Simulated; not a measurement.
BaP2Rh2:

```
Ba Rh P
1.0
    -1.97503    1.97503    6.39543
     1.97503   -1.97503    6.39543
     1.97503    1.97503   -6.39543
Ba Rh P
1 2 2
Direct
  0.00000 0.00000 0.00000
  0.25000 0.75000 0.50000
  0.75000 0.25000 0.50000
  0.34907 0.34907 0.00000
  0.65093 0.65093 0.00000
```

The cell is a database's computed one.

- Program: an electronic-structure code
- Task: relaxation of cell and atoms
- Functional: RPBE
- Dispersion: D4
- Potentials or basis: built-in PAW
- Cutoff: 420 eV (not typed: the program's choice for these potentials)
- k mesh: 9 × 9 × 9
- Occupations: fermi-dirac, width 0.05 eV
- Spin: no spin polarisation

At the start: volume 19.96 Å³/atom.

Task: How do energy, volume and symmetry change on relaxing?

Result: It ends after 5 steps and the volume is 19.15 Å³/atom (-4.1 %); space group I4/mmm (No. 139, to 0.05 Å).

The path:
| step | energy change (eV) | largest force (eV/Å) | volume (Å³) |
| --- | --- | --- | --- |
| 1 | 0.0000 | 0.3105 | 99.79 |
| 2 | -0.0388 | 0.2479 | 93.73 |
| 3 | -0.0539 | 0.0064 | 95.92 |
| 4 | -0.0541 | 0.0015 | 95.74 |
| 5 | -0.0529 | 0.0010 | 95.74 |

Final structure:
```
Ba Rh P
1.0
    -1.95096    1.95096    6.28837
     1.95096   -1.95096    6.28837
     1.95096    1.95096   -6.28837
Ba Rh P
1 2 2
Direct
  0.00000 0.00000 0.00000
  0.25000 0.75000 0.50000
  0.75000 0.25000 0.50000
  0.35318 0.35318 0.00000
  0.64682 0.64682 0.00000
```

Caveat: the plane-wave basis is chosen anew once the cell has moved, so the energies of steps on either side of that aren't comparable; the PAW data sets come from PBE, with cores solved anew for the run's functional, which leaves a small shift of forces and pressure.

Timing: the RPBE+D4 cell relaxation behind this (5 atoms in its input) took 11 s of wall time on 2 threads of AMD EPYC 9R45 (Zen 5), with a peak memory of 0.6 GiB. The command was `dft run input.yaml --threads 2 --pin off --max-ram 5632MiB --backend cpu --events-out ev --progress --plain --runs-dir out`. The host was shared, so the time is rough. The program was a development build.
